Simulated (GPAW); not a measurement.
Fe3Ge: relaxation of cell and atoms with PBEsol+D3(BJ)

Fe3Ge:

```
Ge Fe
1.0
     3.66050    0.00000    0.00000
     0.00000    3.66050    0.00000
     0.00000    0.00000    3.66050
Ge Fe
1 3
Cartesian
  0.0000 0.0000 0.0000
  1.8303 0.0000 1.8303
  1.8303 1.8303 0.0000
  0.0000 1.8303 1.8303
```

The cell comes from a database or a generator and needn't be the stable form of this composition.

```
Program             : GPAW 26.7.0
Task                : relaxation of cell and atoms
Functional          : PBEsol
Dispersion          : D3(BJ)
Potentials or basis : PAW data sets generated in the run's folder for this functional
Cutoff              : 600 eV
Basis               : pw
k mesh              : 7 × 7 × 7
Occupations         : fermi-dirac, width 0.05 eV
Spin                : collinear spin, ferromagnetic start
Starting moments    : [0.0, 3.0, 3.0, 3.0] μB
Maxiter             : 150
Optimizer           : BFGS
Fmax                : 0.02 eV/Å
Max steps           : 60
Convergence         : density=1e-05 forces=0.0001
```

```yaml
Relaxed_volume: 11.35 Å³/atom
Relaxed_cell: a = 3.567 Å, b = 3.567 Å, c = 3.567 Å, α = 90.00°, β = 90.00°, γ = 90.00°
Space_group_after_relaxing_to_0.05_Å: Pm-3m (No. 221)
Energy_gained_by_relaxing: 44.4 meV/atom
Ionic_steps: 4
Pressure_after_relaxing: -0.1 GPa
Band_gap_on_the_k_mesh: none (metal or under the smearing width)
Net_moment: 6.17 μB per cell
Site_moments: Ge -0.07; Fe +2.07 μB
Dispersion_energy_per_atom: -0.380 eV
```

Step by step:
| step | energy change (eV) | largest force (eV/Å) | pressure (GPa) | volume (Å³) |
| --- | --- | --- | --- | --- |
| 1 | 0.0000 | 0.0000 | -14.53 | 49.05 |
| 2 | -0.0493 | 0.0000 | -12.70 | 48.47 |
| 3 | -0.1743 | 0.0000 | 2.10 | 44.94 |
| 4 | -0.1777 | 0.0000 | -0.14 | 45.40 |

Final structure:
```yaml
crystal:
  lattice:
    - [3.56729, 0.00000, 0.00000]
    - [0.00000, 3.56729, 0.00000]
    - [0.00000, 0.00000, 3.56729]
  atoms:
    - { symbol: Ge, position: [0.00000, 0.00000, 0.00000] }
    - { symbol: Fe, position: [0.50000, 0.00000, 0.50000] }
    - { symbol: Fe, position: [0.50000, 0.50000, 0.00000] }
    - { symbol: Fe, position: [0.00000, 0.50000, 0.50000] }
```

Levels at points of the mesh, in eV from the Fermi level:
Spin up:
```tsv
k point	band 15	band 16	band 17	band 18	band 19	band 20
(0.00, 0.00, 0.00)	-1.25	-0.47	-0.08	-0.08	-0.08	3.78
```
Spin down:
```
           k point  band 7  band 8  band 9  band 10  band 11  band 12  band 13  band 14  band 15  band 16
(0.00, 0.00, 0.00)   -2.73   -1.21   -1.21    -1.21     0.12     0.12     0.12     1.35     1.35     1.57
```

Wall time 3.2 min on 1 thread of AMD EPYC 7R43 64-Core Processor (Zen 3), with other jobs on the host, peak memory 0.3 GiB.

Caveat: each step starts from the last one's moments, so a moment once lost doesn't come back; the real-space grid changes only in steps as the cell moves; pairwise dispersion overbinds metals, which lowers pressure and volume.
